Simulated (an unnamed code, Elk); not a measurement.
Changing the Hamiltonian for RbCl

```
Rb Cl
1.0
     0.00000    3.27400    3.27400
     3.27400    0.00000    3.27400
     3.27400    3.27400    0.00000
Rb Cl
1 1
Direct
  0.00000 0.00000 0.00000
  0.50000 0.50000 0.50000
```

Atoms are numbered in the order listed.

Conventional cell: a = 6.548 Å, b = 6.548 Å, c = 6.548 Å, α = 90.00°, β = 90.00°, γ = 90.00°. Rb (atom 1) is surrounded by 6 Cl at 3.27 Å. Around Cl (atom 2) lie 6 Rb at 3.27 Å.

The cell is COD entry 8103714, as deposited and not checked against the literature; nothing was relaxed. It differs from other determinations.

Level of theory: DFT, PBE, all-electron APW+lo, Dirac cores, scalar-relativistic bands in Elk 11.2.3 with local patches.

The runs use a Γ-centred 6×6×6 k mesh, Fermi–Dirac smearing of 0.0272 eV, R·Kmax = 8 on the mean sphere radius, lmax = 10, no spin polarisation; local orbitals for empty d or f shells were added to the species files; the unnamed code's LAPW agrees with Elk's plain run of this crystal within 0.15 eV in the gap (where the two part, Elk's levels and gaps are left out).

Sphere radii are held at Rb 2.60, Cl 2.20 bohr in all runs.

Task: One run gave gap on the k mesh (eV) = 8.05, sphere charge Rb1 (e) = 35.497, sphere charge Cl2 (e) = 15.897. Which was it?
A. base (PBE)
B. TB-mBJ exchange potential
C. spin-orbit coupling on

Result: B. All runs:
```json
{"run": "base (PBE)", "gap on the k mesh (eV)": "5.07", "sphere charge Rb1 (e)": "35.409", "sphere charge Cl2 (e)": "15.689"}
{"run": "spin-orbit coupling on", "gap on the k mesh (eV)": "5.03", "sphere charge Rb1 (e)": "35.408", "sphere charge Cl2 (e)": "15.689"}
{"run": "TB-mBJ exchange potential", "gap on the k mesh (eV)": "8.05", "sphere charge Rb1 (e)": "35.497", "sphere charge Cl2 (e)": "15.897"}
```

TB-mBJ is a potential without an energy functional, made for band gaps.

Wall times with 2 atoms in the input: unnamed code, 13 s on one thread of Intel Xeon Platinum 8259CL (Skylake/Cascade Lake). Each time covers all that its run computed. The hosts were shared, and the unnamed code was a development build.
